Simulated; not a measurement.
A 6-atom cell of WTe₂ (P6_3/mmc) from a materials database at its r2SCAN+rVV10 geometry, run in a plane-wave code at 2 levels of theory. No spin polarisation and no zero-point or thermal motion.

The HSE06 input:
```yaml
crystal:
  lattice:
    - [3.5391913942, 0.0, 0.0]
    - [-1.7695956971, 3.0650296562, 0.0]
    - [0.0, 0.0, 14.2059345341]
  atoms:
    - { symbol: Te, position: [0.3333333333, 0.6666666667, 0.8766688863] }
    - { symbol: Te, position: [0.6666666667, 0.3333333333, 0.1233311137] }
    - { symbol: Te, position: [0.6666666667, 0.3333333333, 0.3766688863] }
    - { symbol: Te, position: [0.3333333333, 0.6666666667, 0.6233311137] }
    - { symbol: W, position: [0.3333333333, 0.6666666667, 0.25] }
    - { symbol: W, position: [0.6666666667, 0.3333333333, 0.75] }
kpoints:
  mp_grid: { grid: [6, 6, 2] }
  band_path:
    path:
      - [0.0, 0.0, 0.0]
      - [0.5, 0.0, 0.0]
      - [0.3333333333, 0.3333333333, 0.0]
      - [0.0, 0.0, 0.5]
      - [0.5, 0.0, 0.5]
      - [0.3333333333, 0.3333333333, 0.5]
      - [0.192708, 0.195312, 0.0]
    npoints: 1
hamiltonian:
  xc: hse06
scf:
  occupations: { method: fixed }
  n_extra_bands: 5
output:
  forces: true
  stress: true
  eigenvalues: true
```

Main results, then, where recorded, the levels near the gap in eV from the Fermi energy (columns number the bands from 0), one row a point of the path (Γ, M, K, A, L, H, K–Γ (0.42)):
```
Crystal: 6 atoms, lattice volume = 154.102 Å³
Symmetry: 24 space group operations
Space group: P63/mmc (ITA 194)
```
```
Basis set: ecut = 420 eV, 2981 PW (Γ)
k-points: 14 of 72
Exchange kernel: α = 0.2500, screened, ω = 0.2079 Å⁻¹, Wigner–Seitz truncation, v(0) = 1046.1569 eV·Å³, q-mesh 6×6×2
hybrid outer 1: dexx = +1.990e-2 eV, tail = 2.37e-4 eV
hybrid outer 2: dexx = +5.837e-6 eV, tail = 4.54e-8 eV, Δε = 3.09e-3 eV, ΔF = 3.14e-3 eV/Å
hybrid SCF converged: 2 outer / 13 inner (+5 warm-up)
Free energy (F): -48709.542660 eV
Fermi energy:    12.189485 eV
--- Forces (eV/Å), atoms counted from 1 ---
  atom   1  Te      0.00000      0.00000    -0.22127
  atom   2  Te      0.00000      0.00000      0.22127
  atom   3  Te      0.00000      0.00000    -0.22127
  atom   4  Te      0.00000      0.00000      0.22127
  atom   5  W       0.00000      0.00000      0.00000
  atom   6  W       0.00000      0.00000      0.00000
--- Stress (GPa, compression-positive) ---
       -1.231121       0.000000       0.000000
        0.000000      -1.231121       0.000000
        0.000000       0.000000      -0.445851
  P = ⅓ Tr σ = -0.9694 GPa (-9.694 kbar)
```
```tsv
band_41	band_42	band_43	band_44	band_45	band_46	band_47	band_48
-1.199	-1.199	-1.129	-0.861	-0.048	3.486	3.486	3.584
-2.243	-1.407	-1.291	-0.964	-0.720	2.123	2.168	2.353
-3.836	-2.275	-2.275	-0.266	0.000	1.371	1.371	1.895
-1.219	-1.219	-1.219	-0.223	-0.223	3.515	3.515	3.515
-2.321	-1.330	-1.330	-0.842	-0.842	2.143	2.143	2.538
-3.426	-2.413	-2.413	-0.151	-0.151	1.371	1.371	2.394
-2.545	-1.669	-1.472	-0.852	-0.750	1.245	2.035	2.268
```

The HSE06 gap is indirect, 1.25 eV (K to K–Γ (0.42 of the way from K)), below the direct gap of 1.37 eV at K.

Problem. In the first input these blocks are replaced (the band path and keys that only write files left aside):
```yaml
crystal:
  # lattice and atoms as above
  host: atoms
hamiltonian:
  xc:
    exchange: pbe
    correlation: pbe
    exx: { coeff: inverse_dielectric }
```
What comes out?

Solution.
```
ε∞ on k-mesh 6×6×4 of a primitive cell: xx 18.5746, yy 18.5746, zz 8.9641; 3/Tr ε∞, of that cell with its empty space = 0.06505701144569646
Basis set: ecut = 420 eV, 2981 PW (Γ)
k-points: 14 of 72
hybrid outer 1: dexx = +6.412e-4 eV, tail = 1.78e-6 eV
hybrid outer 2: dexx = +5.222e-9 eV, tail = 2.27e-9 eV, Δε = 1.99e-4 eV, ΔF = 3.57e-4 eV/Å
hybrid SCF converged: 2 outer / 9 inner (+5 warm-up)
Free energy (F): -48692.748733 eV
Fermi energy:    12.309100 eV
--- Forces (eV/Å), atoms counted from 1 ---
  atom   1  Te      0.00000      0.00000      0.14542
  atom   2  Te      0.00000      0.00000    -0.14542
  atom   3  Te      0.00000      0.00000      0.14542
  atom   4  Te      0.00000      0.00000    -0.14542
  atom   5  W       0.00000      0.00000      0.00000
  atom   6  W       0.00000      0.00000      0.00000
--- Stress (GPa, compression-positive) ---
        1.122169       0.000000       0.000000
        0.000000       1.122169       0.000000
        0.000000       0.000000       2.375726
  P = ⅓ Tr σ = 1.5400 GPa (15.400 kbar)
```
```tsv
band_41	band_42	band_43	band_44	band_45	band_46	band_47	band_48
-1.073	-1.073	-1.042	-0.707	-0.035	3.251	3.251	3.346
-2.007	-1.254	-1.152	-0.830	-0.594	1.924	1.964	2.145
-3.502	-2.035	-2.035	-0.257	0.000	1.234	1.234	1.739
-1.091	-1.091	-1.091	-0.181	-0.181	3.280	3.280	3.280
-2.091	-1.184	-1.184	-0.712	-0.712	1.941	1.941	2.305
-3.120	-2.168	-2.168	-0.148	-0.148	1.234	1.234	2.212
-2.311	-1.463	-1.291	-0.762	-0.661	1.121	1.854	2.058
```
DDH-PBE0 gives an indirect gap of 1.12 eV, from K to K–Γ (0.42 of the way from K); the least direct gap is 1.23 eV at K. The mean pressure at these positions is +1.5 GPa, compression counted positive. The stress of a hybrid is loosely converged here.

Totals of different functionals can't be compared.

No spin-orbit coupling is included; it can move band edges with weight on the heavy atoms by tenths of an eV.

The meshes of the hybrids are coarse, so their gaps aren't converged to the digits shown.

Cost: 6 timed runs behind this (inputs of 6 atoms) needed 6.9 s to 2.8 min of wall time each (median 76 s), on 4 threads of Arm Neoverse V2. For example: PBE band structure, 6.9 s; r2SCAN+rVV10 relaxation, 48 s; HSE06 single point, 1.7 min. Launch command: `dft run input.yaml --threads 4 --pin off --max-ram 5529MiB --backend cpu --events-out ev --progress --plain --runs-dir out`. The times give a sense of scale, and aren't a controlled comparison. The machines were shared, so the times are rough. The program was a development build.
